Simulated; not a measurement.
TiO2: checking an input

We look at TiO2: the coordinates of a database entry, unrelaxed (space group P2_1/c), with 12 atoms per cell. Forces or pressure are large there, so the entry is far from the computed equilibrium and may be faulty or of a sample under other conditions. Source: COD entry 9015355, which need not be the ambient phase.

Computed with DFT, PBE+U, PAW, plane waves, scalar-relativistic.

```yaml
crystal:
  lattice:
    - [4.589, 0.0, 0.0]
    - [0.0, 4.849, 0.0]
    - [-0.7082, 0.0, 4.68275]
  atoms:
    - { symbol: Ti, position: [0.309, 0.045, 0.218], spin: 1.0 }
    - { symbol: Ti, position: [0.691, 0.545, 0.282], spin: 1.0 }
    - { symbol: Ti, position: [0.691, 0.955, 0.782], spin: 1.0 }
    - { symbol: Ti, position: [0.309, 0.455, 0.718], spin: 1.0 }
    - { symbol: O, position: [0.056, 0.347, 0.282] }
    - { symbol: O, position: [0.944, 0.847, 0.218] }
    - { symbol: O, position: [0.944, 0.653, 0.718] }
    - { symbol: O, position: [0.056, 0.153, 0.782] }
    - { symbol: O, position: [0.425, 0.727, 0.463] }
    - { symbol: O, position: [0.575, 0.227, 0.037] }
    - { symbol: O, position: [0.575, 0.273, 0.537] }
    - { symbol: O, position: [0.425, 0.773, 0.963] }
magnetization:
  spin_polarized: true
hamiltonian:
  xc: pbe
  pseudopotentials: { kind: paw }
  hubbard: { sites: [{ species: Ti, l: d, u_eff: 6.9 }] }
basis:
  ecutwfc: 420
kpoints:
  mp_grid: { grid: [4, 4, 4] }
scf:
  occupations: { method: fermi_dirac, width: 0.05 }
  lower_state_search: "off"
  n_extra_bands: 1
  max_iter: 80
output:
  forces: true
  stress: true
```

Gaps of semilocal functionals run low against measured ones. Only one magnetic start was run, with no search, so the state need not be the lowest.

Command:
```sh
dft run input.yaml --threads 2 --pin off --max-ram 5120MiB --backend cpu --events-out ev --progress --plain --runs-dir out
```

Machine: 2 threads of Arm Neoverse V2, with other jobs on the host.

Q: Does the program run this input?

A: No, it refuses it: inconsistent input (scf.n_extra_bands): n_bands = 49 cannot host the net starting moment |Σ_I m_I| = 4.0000 μB: with N_el = 96 the majority spin channel must hold (N_el + |M|)/2 = 50.0000 electrons at no more than one per band — at least 50 bands (49 bands cap the reachable moment at 2·n_bands − N_el = 2.0000 μB) [...]

Q: What has to change?

A: The setting at fault is “1 band beyond the filled ones”: with Fermi–Dirac smearing of 0.05 eV and the automatic number of bands the same cell converges in 18 iterations, non-magnetic, a gap of 1.81 eV on the k-mesh. Changes that cure it: 12 bands beyond the filled ones (18 iterations).
